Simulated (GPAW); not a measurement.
# TiW (Cmmm) in GPAW: notebook, part 2 of 3

GPAW 26.7.0. The steps go on from the part before.

## (3) Relaxation of cell and atoms, PBEsol, target pressure 2 GPa, at which the enthalpy is minimised

run.py reads:

```python
from ase import Atoms
from ase.filters import FrechetCellFilter
from ase.io import write
from ase.optimize import BFGS
from ase.units import GPa
from gpaw import GPAW, PW, setup_paths

setup_paths.insert(0, '.')

atoms = Atoms(['W', 'Ti'],
              cell=[[1.59372522, -2.2546343387, 0.0],
                    [1.59372522, 2.2546343387, 0.0],
                    [0.0, 0.0, 4.4681168022]],
              scaled_positions=[[0.5, 0.5, 0.5],
                                [0.0, 0.0, 0.0]],
              pbc=True)

calc = GPAW(mode=PW(600),
            xc='PBEsol',
            kpts={'size': (7, 7, 5), 'gamma': True},
            occupations={'name': 'fermi-dirac', 'width': 0.05},
            nbands=26,
            convergence={'density': 1e-05, 'forces': 0.0001},
            maxiter=150,
            txt='gpaw.txt')
atoms.calc = calc
opt = BFGS(FrechetCellFilter(atoms, scalar_pressure=2 * GPa), trajectory='relax.traj', logfile='-')
done = opt.run(fmax=0.02, steps=60)
calc.write('gs.gpw')
write('result.traj', atoms)
print('Converged:', done)
print('Cell:', atoms.cell.cellpar().round(4))
print('Volume:', round(atoms.get_volume(), 4))
print(atoms.get_scaled_positions().round(5))
```

Potentials or basis: PAW data sets generated in the run's folder for this functional, pw.

Launch:

```sh
gpaw-setup -f PBEsol Ti W
OMP_NUM_THREADS=1 python run.py
```

Results (log left out):

- Free energy: -19.6375 eV
- Relaxed volume: 15.49 Å³/atom
- Relaxed cell: a = 2.729 Å, b = 2.729 Å, c = 4.431 Å, α = 90.00°, β = 90.00°, γ = 110.17°
- Space group after relaxing (to 0.05 Å): Cmmm (No. 65)
- Energy change on relaxing (the enthalpy is what falls): -4.8 meV/atom
- Ionic steps: 6
- Pressure after relaxing: 1.9 GPa
- Band gap on the k mesh: none (metal or under the smearing width)

Stress tensor (GPa, compression positive):
```
1.79 0.00 0.00
0.00 1.95 0.00
0.00 0.00 1.86
```

Step by step:
| step | energy change (eV) | largest force (eV/Å) | pressure (GPa) | volume (Å³) |
| --- | --- | --- | --- | --- |
| 1 | 0.0000 | 0.0000 | -5.27 | 32.11 |
| 2 | -0.0104 | 0.0000 | -2.21 | 31.61 |
| 3 | -0.0090 | 0.0000 | 2.16 | 30.96 |
| 4 | -0.0093 | 0.0000 | 2.04 | 30.97 |
| 5 | -0.0099 | 0.0000 | 1.76 | 31.00 |
| 6 | -0.0096 | 0.0000 | 1.87 | 30.98 |

Final structure:
```
CELL_PARAMETERS angstrom
1.56207 -2.23806 0.00000
1.56207 2.23806 0.00000
0.00000 0.00000 4.43118
ATOMIC_POSITIONS crystal
W 0.50000 0.50000 0.50000
Ti 0.00000 0.00000 0.00000
```

Levels at points of the mesh, in eV from the Fermi level:
| k point | band 10 | band 11 | band 12 | band 13 | band 14 | band 15 | band 16 | band 17 |
| --- | --- | --- | --- | --- | --- | --- | --- | --- |
| (0.00, 0.00, 0.00) | -4.17 | -2.01 | 0.40 | 0.41 | 0.76 | 1.61 | 2.96 | 3.06 |

Caveat: the real-space grid changes only in steps as the cell moves.

## (4) Relaxation of cell and atoms, PBEsol, target pressure 5 GPa, at which the enthalpy is minimised

Edit run.py of step 3 so:

```diff
@@ -26,3 +26,3 @@
 atoms.calc = calc
-opt = BFGS(FrechetCellFilter(atoms, scalar_pressure=2 * GPa), trajectory='relax.traj', logfile='-')
+opt = BFGS(FrechetCellFilter(atoms, scalar_pressure=5 * GPa), trajectory='relax.traj', logfile='-')
 done = opt.run(fmax=0.02, steps=60)
```

Potentials or basis: PAW data sets generated in the run's folder for this functional, pw.

Launch:

```sh
gpaw-setup -f PBEsol Ti W
OMP_NUM_THREADS=1 python run.py
```

gpaw.txt:

```text
__  _  _
 | _ |_)|_||  |
 |__||  | ||/\| - 26.7.0

Input parameters:
  mode=PW(ecut=600.0),
  convergence={'density': 1e-05, 'forces': 0.0001},
  kpts=MonkhorstPack(size=(7, 7, 5), gamma=True),
  maxiter=150,
  nbands=26,
  occupations=Occupations(name='fermi-dirac', width=0.05),
  xc=XC(name='PBEsol')

Diagonalizing LCAO Hamiltonian
Converting LCAO to pw mode

           W

       Ti

Atoms  # Å, Bohr magnetons
|   | symbol |        x |        y |        z |    initial magnetic moments |
|---|--------|----------|----------|----------|-----------------------------|
| 0 |      W | 1.593725 | 0.000000 | 2.234058 | ( 0.0000,  0.0000,  0.0000) |
| 1 |     Ti | 0.000000 | 0.000000 | 0.000000 | ( 0.0000,  0.0000,  0.0000) |

Unit cell  # Å
| periodic |        x |         y |        z |  lengths |     angles |
|----------|----------|-----------|----------|----------|------------|
|      yes | 1.593725 | -2.254634 | 0.000000 | 2.761039 |  90.000000 |
|      yes | 1.593725 |  2.254634 | 0.000000 | 2.761039 |  90.000000 |
|      yes | 0.000000 |  0.000000 | 4.468117 | 4.468117 | 109.489588 |

Number of symmetries: 8
Symmetry operations  # r_c * U_cc + t_c -> r_c
|   | kind |            matrix            |
|---|------|------------------------------|
| 0 |  E   |  1, 0, 0,  0, 1, 0,  0, 0, 1 |
| 1 |  σ   |  1, 0, 0,  0, 1, 0,  0, 0,-1 |
| 2 |  σ   |  0, 1, 0,  1, 0, 0,  0, 0, 1 |
| 3 |  C2  |  0, 1, 0,  1, 0, 0,  0, 0,-1 |
| 4 |  σ   |  0,-1, 0, -1, 0, 0,  0, 0, 1 |
| 5 |  C2  |  0,-1, 0, -1, 0, 0,  0, 0,-1 |
| 6 |  C2  | -1, 0, 0,  0,-1, 0,  0, 0, 1 |
| 7 |  i   | -1, 0, 0,  0,-1, 0,  0, 0,-1 |
[... 194 lines left out ...]
No gap
No difference between direct/indirect transitions

Stress tensor  # eV/Ang^3
|        x |        y |        z |
|----------|----------|----------|
| 0.036460 | 0.000000 | 0.000000 |
| 0.000000 | 0.033643 | 0.000000 |
| 0.000000 | 0.000000 | 0.028510 |

Forces  # eV/Ang
|       x |       y |       z |
|---------|---------|---------|
| 0.00000 | 0.00000 | 0.00000 |  # W    0
| 0.00000 | 0.00000 | 0.00000 |  # Ti   1
[... 5 lines left out ...]
       Ti

Atoms  # Å, Bohr magnetons
|   | symbol |        x |        y |        z |    initial magnetic moments |
[... 962 lines left out ...]
|      yes | 0.000000 | -0.000000 |  4.406469 | 4.406469 | 110.290373 |

Number of symmetries: 8
Symmetry operations  # r_c * U_cc + t_c -> r_c
|   | kind |            matrix            |
|---|------|------------------------------|
| 0 |  E   |  1, 0, 0,  0, 1, 0,  0, 0, 1 |
| 1 |  σ   |  1, 0, 0,  0, 1, 0,  0, 0,-1 |
| 2 |  σ   |  0, 1, 0,  1, 0, 0,  0, 0, 1 |
| 3 |  C2  |  0, 1, 0,  1, 0, 0,  0, 0,-1 |
| 4 |  σ   |  0,-1, 0, -1, 0, 0,  0, 0, 1 |
| 5 |  C2  |  0,-1, 0, -1, 0, 0,  0, 0,-1 |
| 6 |  C2  | -1, 0, 0,  0,-1, 0,  0, 0, 1 |
| 7 |  i   | -1, 0, 0,  0,-1, 0,  0, 0,-1 |
[... 193 lines left out ...]
Stress tensor  # eV/Ang^3
|         x |         y |         z |
|-----------|-----------|-----------|
| -0.027814 |  0.000000 |  0.000000 |
|  0.000000 | -0.030015 |  0.000000 |
|  0.000000 |  0.000000 | -0.029510 |

Forces  # eV/Ang
|        x |       y |       z |
|----------|---------|---------|
|  0.00000 | 0.00000 | 0.00000 |  # W    0
| -0.00000 | 0.00000 | 0.00000 |  # Ti   1

Interpolating wave functions to new cell

           W

       Ti

Atoms  # Å, Bohr magnetons
|   | symbol |         x |        y |        z |    initial magnetic moments |
|---|--------|-----------|----------|----------|-----------------------------|
| 0 |      W |  1.549248 | 0.000000 | 2.203316 | ( 0.0000,  0.0000,  0.0000) |
| 1 |     Ti | -0.000000 | 0.000000 | 0.000000 | ( 0.0000,  0.0000,  0.0000) |

Unit cell  # Å
| periodic |        x |         y |         z |  lengths |     angles |
|----------|----------|-----------|-----------|----------|------------|
|      yes | 1.549248 | -2.236852 |  0.000000 | 2.720970 |  90.000000 |
|      yes | 1.549248 |  2.236852 | -0.000000 | 2.720970 |  90.000000 |
|      yes | 0.000000 | -0.000000 |  4.406632 | 4.406632 | 110.586907 |

Number of symmetries: 8
Symmetry operations  # r_c * U_cc + t_c -> r_c
|   | kind |            matrix            |
|---|------|------------------------------|
| 0 |  E   |  1, 0, 0,  0, 1, 0,  0, 0, 1 |
| 1 |  σ   |  1, 0, 0,  0, 1, 0,  0, 0,-1 |
| 2 |  σ   |  0, 1, 0,  1, 0, 0,  0, 0, 1 |
| 3 |  C2  |  0, 1, 0,  1, 0, 0,  0, 0,-1 |
| 4 |  σ   |  0,-1, 0, -1, 0, 0,  0, 0, 1 |
| 5 |  C2  |  0,-1, 0, -1, 0, 0,  0, 0,-1 |
| 6 |  C2  | -1, 0, 0,  0,-1, 0,  0, 0, 1 |
| 7 |  i   | -1, 0, 0,  0,-1, 0,  0, 0,-1 |
[... 135 lines left out ...]
SCF iterations
|iter     | |      energy | eigst |  dens |force |
|---------|-|-------------|-------|-------|------|
|iter:   1| |  -19.612910 | -2.07 |       |      |
|iter:   2| |  -19.612868 | -4.91 | -2.74 |      |
|iter:   3| |  -19.612843c| -4.73 | -2.78 |      |
|iter:   4| |  -19.613389c| -4.93 | -2.84 |      |
|iter:   5| |  -19.612547c| -5.30 | -2.61 |      |
|iter:   6| |  -19.612545c| -7.13 | -3.84 |      |
|iter:   7| |  -19.612546c| -8.10c| -4.22 |      |
|iter:   8| |  -19.612546c| -8.35c| -4.91 |      |
|iter:   9| |  -19.612546c| -9.23c| -5.59c|      |
|iter:  10| |  -19.612546c|-10.03c| -6.18c|-28.39c|

Converged in 10 steps
Energy contributions relative to reference atoms: (reference = -461840.518822)

Energy contributions:
  Kinetic:          15.332490
  Coulomb:         -14.996666
  Zero:             -0.026316
  External:          0.000000
  Xc:              -19.907749
  Entropy:          -0.028610
  Spinorbit:         0.000000
  ----------------------------
  Free energy:     -19.626851
  Extrapolated:    -19.612546
[... 38 lines left out ...]
Forces  # eV/Ang
|       x |       y |       z |
|---------|---------|---------|
| 0.00000 | 0.00000 | 0.00000 |  # W    0
| 0.00000 | 0.00000 | 0.00000 |  # Ti   1

# Writing to gs.gpw (mode='')
```

stdout:

```text
Step          Energy          fmax
BFGS:    0      -18.625773        1.086409
BFGS:    1      -18.659196        0.647045
BFGS:    2      -18.672250        0.100160
BFGS:    3      -18.672543        0.074399
BFGS:    4      -18.673352        0.079731
BFGS:    5      -18.673696        0.051897
BFGS:    6      -18.673716        0.014395
Converged: True
Cell: [  2.721    2.721    4.4066  90.      90.     110.5869]
Volume: 30.5418
[[0.5 0.5 0.5]
 [0.  0.  0. ]]
```

What came out:

```yaml
Free_energy: -19.6269 eV
Relaxed_volume: 15.27 Å³/atom
Relaxed_cell: a = 2.721 Å, b = 2.721 Å, c = 4.407 Å, α = 90.00°, β = 90.00°, γ = 110.59°
Space_group_after_relaxing_to_0.05_Å: Cmmm (No. 65)
Energy_change_on_relaxing_the_enthalpy_is_what_falls: +0.3 meV/atom
Ionic_steps: 7
Pressure_after_relaxing: 4.9 GPa
Band_gap_on_the_k_mesh: none (metal or under the smearing width)
```

Stress tensor (GPa, compression positive):
```
4.85 0.00 0.00
0.00 4.98 0.00
0.00 0.00 4.92
```

Step by step:
| step | energy change (eV) | largest force (eV/Å) | pressure (GPa) | volume (Å³) |
| --- | --- | --- | --- | --- |
| 1 | 0.0000 | 0.0000 | -5.27 | 32.11 |
| 2 | -0.0118 | 0.0000 | -0.90 | 31.41 |
| 3 | 0.0021 | 0.0000 | 5.27 | 30.53 |
| 4 | 0.0010 | 0.0000 | 5.04 | 30.56 |
| 5 | -0.0010 | 0.0000 | 4.61 | 30.60 |
| 6 | -0.0006 | 0.0000 | 4.66 | 30.58 |
| 7 | 0.0006 | 0.0000 | 4.92 | 30.54 |

Final structure:
```yaml
crystal:
  lattice:
    - [1.54925, -2.23685, 0.00000]
    - [1.54925, 2.23685, 0.00000]
    - [0.00000, 0.00000, 4.40663]
  atoms:
    - { symbol: W, position: [0.50000, 0.50000, 0.50000] }
    - { symbol: Ti, position: [0.00000, 0.00000, 0.00000] }
```

Caveat: the real-space grid changes only in steps as the cell moves.

[end of part 2 of 3]
